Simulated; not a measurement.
Geometry optimisation: input, command and trajectory.

```yaml
crystal:
  lattice:
    - [3.1286440184, 3.1286440184, 0.0]
    - [-3.1286440184, 3.1286440184, 0.0]
    - [0.0, 0.0, 6.1093324577]
  atoms:
    - { symbol: "Y", position: [0.0, 0.0, 0.0] }
    - { symbol: "Y", position: [0.5, 0.5, 0.5] }
    - { symbol: Te, position: [0.5, 0.5, 0.0] }
    - { symbol: Te, position: [0.0, 0.0, 0.5] }
basis:
  ecutwfc: 500
kpoints:
  mp_grid: { grid: [12, 12, 8] }
hamiltonian:
  xc: r2scan
scf:
  occupations: { method: gaussian, width: 0.1 }
output:
  forces: true
  stress: true
  eigenvalues: true
relax:
  adjacent_minimum: "off"
  f_tol: 0.008
  max_steps: 40
  cell: { stress_tol: 0.015, fix: [a, b, gamma] }
```

```bash
dft run input.yaml --threads 1 --pin off --max-ram 2560MiB --backend cpu --events-out ev --progress --plain --runs-dir out
```

Level of theory: DFT r2SCAN, scalar-relativistic, plane waves, PAW.

Of 5 frames 4 are shown, positions in Å and forces in eV/Å; the SCF threshold varies from step to step. Steps run on the plane waves of an earlier cell, with a Pulay correction in the pressure. The basis is chosen afresh for the last frame, the zero of the energies, and at times for earlier ones too; energy and pressure can step there, also at an unchanged geometry. Where two frames share a geometry here, they differ by under 2 meV/atom and 0.3 GPa.

```xyz
4
Lattice="3.1286 3.1286 0.0000 -3.1286 3.1286 0.0000 0.0000 0.0000 6.1093" Properties=species:S:1:pos:R:3:forces:R:3 pbc="T T T" step=1 free_energy_over_end_meV_per_atom=0.52 pressure_GPa=-1.20
Y     0.0000    0.0000    0.0000    0.0000    0.0000    0.0000
Y     0.0000    3.1286    3.0547    0.0000    0.0000    0.0000
Te    0.0000    3.1286    0.0000    0.0000    0.0000    0.0000
Te    0.0000    0.0000    3.0547    0.0000    0.0000    0.0000
4
Lattice="3.1286 3.1286 0.0000 -3.1286 3.1286 0.0000 0.0000 0.0000 6.1680" Properties=species:S:1:pos:R:3:forces:R:3 pbc="T T T" step=2 free_energy_over_end_meV_per_atom=0.26 pressure_GPa=-1.82
Y     0.0000    0.0000    0.0000    0.0000    0.0000    0.0000
Y     0.0000    3.1286    3.0840    0.0000    0.0000    0.0000
Te    0.0000    3.1286    0.0000    0.0000    0.0000    0.0000
Te    0.0000    0.0000    3.0840    0.0000    0.0000    0.0000
4
Lattice="3.1286 3.1286 0.0000 -3.1286 3.1286 0.0000 0.0000 0.0000 6.1457" Properties=species:S:1:pos:R:3:forces:R:3 pbc="T T T" step=3 free_energy_over_end_meV_per_atom=0.03 pressure_GPa=-1.59
Y     0.0000    0.0000    0.0000    0.0000    0.0000    0.0000
Y     0.0000    3.1286    3.0728    0.0000    0.0000    0.0000
Te    0.0000    3.1286    0.0000    0.0000    0.0000    0.0000
Te    0.0000    0.0000    3.0728    0.0000    0.0000    0.0000
4
Lattice="3.1286 3.1286 0.0000 -3.1286 3.1286 0.0000 0.0000 0.0000 6.1449" Properties=species:S:1:pos:R:3:forces:R:3 pbc="T T T" step=5 free_energy_over_end_meV_per_atom=0.00 pressure_GPa=-1.58
Y     0.0000    0.0000    0.0000    0.0000    0.0000    0.0000
Y     0.0000    3.1286    3.0724    0.0000    0.0000    0.0000
Te    0.0000    3.1286    0.0000    0.0000    0.0000    0.0000
Te    0.0000    0.0000    3.0724    0.0000    0.0000    0.0000
```

The run took 5.9 min on 1 thread of Arm Neoverse V1, with other jobs on the host, peak memory 0.95 GiB.